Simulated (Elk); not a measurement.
An Elk run on ZrIr with settings drawn from a wide range, so not all are converged; totals and levels move with the basis, and no second program has checked them. Level of theory: DFT, AM05, all-electron APW+lo, Dirac cores, scalar-relativistic bands with second-variational spin-orbit coupling in Elk 11.2.3 with local patches. Elk's input is in atomic units.

Command: `OMP_NUM_THREADS=1 elk` The run took 0.03 s on 1 thread of Arm Neoverse N1 (shared host), peak memory 0.04 GiB.

```
tasks
  0
  110
  115

xctype
  30

rgkmax
  7

gmaxvr
  14

lmaxapw
  8

lmaxo
  6

lmaxi
  2

nrmtscf
  1.5

nempty
  6

epspot
  1e-07

epsengy
  1e-05

maxscl
  100

swidth
  0.008

stype
  3

lradstp
  4

mixtype
  3

hmaxvr
  4

tforce
  .true.

spinorb
  .true.

sppath
  './'

avec
  6.18536965994 0.00000000000 0.00000000000
  0.00000000000 6.18536965994 0.00000000000
  0.00000000000 0.00000000000 6.18536965994

atoms
  2
  'Zr.in'
  1
  0.500000000000 0.500000000000 0.500000000000   0.000 0.000 0.000
  'Ir.in'
  1
  0.000000000000 0.000000000000 0.000000000000   0.000 0.000 0.000

ngridk
  5 5 5
```

Muffin-tin radii in the species files: Zr 1.93, Ir 2.07 bohr.

The geometry is COD entry 1523583, unchecked; take it as a test cell. The listed cell was then made from it by scaling, straining or moving an atom.

What does the run give?

It refused before any iteration.
```
Error(init0): requested spin-polarised run with spin-unpolarised
 exchange-correlation functional
```
